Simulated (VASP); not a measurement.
AlPt:

```
Al Pt
1.0
     4.87893    0.00000    0.00000
     0.00000    4.87893    0.00000
     0.00000    0.00000    4.87893
Al Pt
4 4
Direct
  0.84403 0.84403 0.84403
  0.65597 0.15597 0.34403
  0.34403 0.65597 0.15597
  0.15597 0.34403 0.65597
  0.15506 0.15506 0.15506
  0.34494 0.84494 0.65506
  0.65506 0.34494 0.84494
  0.84494 0.65506 0.34494
```

The cell is a database's computed one.

* Program: VASP 6.6.1
* Task: relaxation of cell and atoms
* Functional: PBE
* Potentials or basis: VASP PAW PBE potentials, release 64 (Al, Pt)
* Cutoff: 600 eV
* k mesh: 8 × 8 × 8
* Occupations: gaussian, width 0.1 eV
* Spin: no spin polarisation

At the start: pressure 4.4 GPa; volume 14.52 Å³/atom.

Question: Where does the relaxation end?

Answer: Over 9 steps the energy falls by 4.3 meV/atom and the volume is 14.84 Å³/atom (+2.3 %); space group P2_13 (No. 198, to 0.05 Å).

Step by step:
```tsv
step	energy change (eV)	largest force (eV/Å)	pressure (GPa)	volume (Å³)
1	0.0000	0.0200	4.42	116.14
2	0.0493	0.0354	-6.04	123.00
3	-0.0341	0.0102	-0.01	118.74
4	-0.0341	0.0102	0.05	118.69
5	-0.0342	0.0035	0.06	118.69
6	-0.0342	0.0069	0.06	118.69
7	-0.0342	0.0055	0.06	118.69
8	-0.0342	0.0025	0.06	118.69
9	-0.0342	0.0043	-0.03	118.75
```

Final structure:
```yaml
crystal:
  lattice:
    - [4.91528, 0.00000, 0.00000]
    - [0.00000, 4.91528, 0.00000]
    - [0.00000, 0.00000, 4.91528]
  atoms:
    - { symbol: Al, position: [0.84405, 0.84405, 0.84405] }
    - { symbol: Al, position: [0.65595, 0.15595, 0.34405] }
    - { symbol: Al, position: [0.34405, 0.65595, 0.15595] }
    - { symbol: Al, position: [0.15595, 0.34405, 0.65595] }
    - { symbol: Pt, position: [0.15491, 0.15491, 0.15491] }
    - { symbol: Pt, position: [0.34509, 0.84509, 0.65491] }
    - { symbol: Pt, position: [0.65491, 0.34509, 0.84509] }
    - { symbol: Pt, position: [0.84509, 0.65491, 0.34509] }
```

Cost: the PBE cell relaxation behind this (8 atoms in its input) needed 4.6 min of wall time on one MPI rank of Intel Xeon 6975P-C (Granite Rapids). The command was `mpirun -np 1 vasp_std > vasp.out`. The host was shared with other jobs.
